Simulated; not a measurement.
Runs of the program on Ir. The structure is hexagonal, space group P6_3/mmc (No. 194). Conventional cell: a = 2.751 Å, b = 2.751 Å, c = 4.462 Å, α = 90.00°, β = 90.00°, γ = 120.00°. Ir (site symmetry -6m2) has 12 Ir at 2.74 to 2.75 Å as nearest neighbours. This isn't the form of Ir at room conditions, which is fcc.

```tsv
task	level	cell	cutoff (eV)	points for each segment of the path	gap on the mesh (eV)	pressure (GPa)	relaxed volume (Å³/atom)
band structure	HSEsol	as given	420	4	none	-21.3	-
relaxation of cell and atoms	HSEsol	relaxed	420	-	none	0.0	(b)
single point	HF	as given	420	-	none	-18.4	-
relaxation of cell and atoms	HF	relaxed	420	-	none	0.0	13.94
single point	r2SCANh	as given	500	-	none	(a)	-
single point	r2SCAN50	as given	500	-	none	-29.9	-
single point	r2SCAN0	as given	500	-	none	-19.4	-
relaxation of cell and atoms	HSE03	relaxed	420	-	none	0.0	14.08
```

Alike in all rows: potentials or basis built-in PAW; no spin polarisation; k mesh 6 × 6 × 3; smearing fermi-dirac 0.05 eV; the mesh is coarse, so values aren't converged.

Problem. Estimate the missing entries.

Solution. (a) -12.9; (b) 13.79.

Caveats: all runs use coarse meshes; the PAW data sets come from PBE, with cores solved anew for the run's functional, which leaves a small shift of forces and pressure; the thresholds are loose for stress (some runs); so large a pressure means that the cell lies far from this level's equilibrium, or that cutoff or potentials fall short (some runs); the plane-wave basis is chosen anew once the cell has moved, so the energies of steps on either side of that aren't comparable (some runs); spin-orbit coupling is left out, which moves the levels of the heavy elements (some runs); the pressure on the cell as given is tens of GPa (some runs).

A k mesh can miss the band edges, and the runs leave out spin-orbit coupling on Ir.

A gap of «none» marks a metal or a gap under the smearing width.

Timing: 8 timed runs behind this (inputs of 2 atoms) took 14 s to 2.8 min of wall time each (median 55 s), on one NVIDIA H100 GPU, with 2 threads of AMD EPYC 7R13 (Zen 3). Of these: r2SCAN0 single point, 14 s; r2SCANh single point, 24 s; r2SCAN50 single point, 48 s; HF single point, 62 s; HSEsol cell relaxation, 1.7 min; HF cell relaxation, 2.8 min. The times give a sense of scale, and aren't a controlled comparison. The hosts were shared with other jobs. The program was a development build.
